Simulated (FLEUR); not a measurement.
Runs of FLEUR MaX-R8.1 (later development tree) on CrB2. Symmetry: P6/mmm, No. 191, hexagonal system. Conventional cell: a = 2.970 Å, b = 2.970 Å, c = 3.070 Å, α = 90.00°, β = 90.00°, γ = 120.00°. Cr (site symmetry 6/mmm) has 12 B at 2.30 Å as nearest neighbours. B (site symmetry -6m2) has 3 B at 1.71 Å as nearest neighbours. 

| task | level | spin | gmax | muffin-tin radii | max iterations | mixing factor | mixer | kmax | moment (μB) | V0 of scaled cells (Å³/atom) | B0 (GPa) |
| --- | --- | --- | --- | --- | --- | --- | --- | --- | --- | --- | --- |
| equation of state | PBEsol | collinear, program default start | 15.3 1/bohr | Cr 2.45, B 1.46 bohr | - | - | - | 4.93 1/bohr | - | 7.47 | 274 |
| band structure | r2SCAN | collinear, ferromagnetic start | 14.9 1/bohr | Cr 2.53, B 1.5 bohr | 80 | 0.05 | Anderson | 4.8 1/bohr | 2.02 | - | - |
| single point | PBEsol | collinear, ferromagnetic start | 15.3 1/bohr | Cr 2.45, B 1.46 bohr | 60 | 0.05 | Anderson | 4.93 1/bohr | (b) | - | - |
| equation of state | r2SCAN | collinear, program default start | 15.3 1/bohr | Cr 2.45, B 1.46 bohr | - | - | - | 4.93 1/bohr | - | (a) | 241 |

Alike in all rows: potentials or basis all-electron, FLAPW; cell as given; k mesh 10 × 10 × 9; smearing fermi-dirac 0.05 eV.

Q: Estimate the missing entries.

A: (a) 7.86; (b) 1.16.

Caveats: the cell was scaled at fixed shape and fractional positions, which overstates the stiffness of a crystal with free parameters, most of all of layers and chains (some runs); the meta-GGA is that of a development version, with a GGA for the radial functions and cores and without core tails (some runs); a cell with one magnetic atom can't hold antiferromagnetic order, which such compounds often take (some runs).

Wall-clock times with 3 atoms in the input, where recorded: r2SCAN band structure, 2.8 min on one thread of Arm Neoverse V2; PBEsol single point, 4.9 min on one thread of Intel Xeon 6975P-C (Granite Rapids). Launch command of the longer: `inpgen -f crystal.txt -profile fastHighL; fleur_MPI`. This isn't a like-for-like benchmark. The hosts were shared with other jobs.
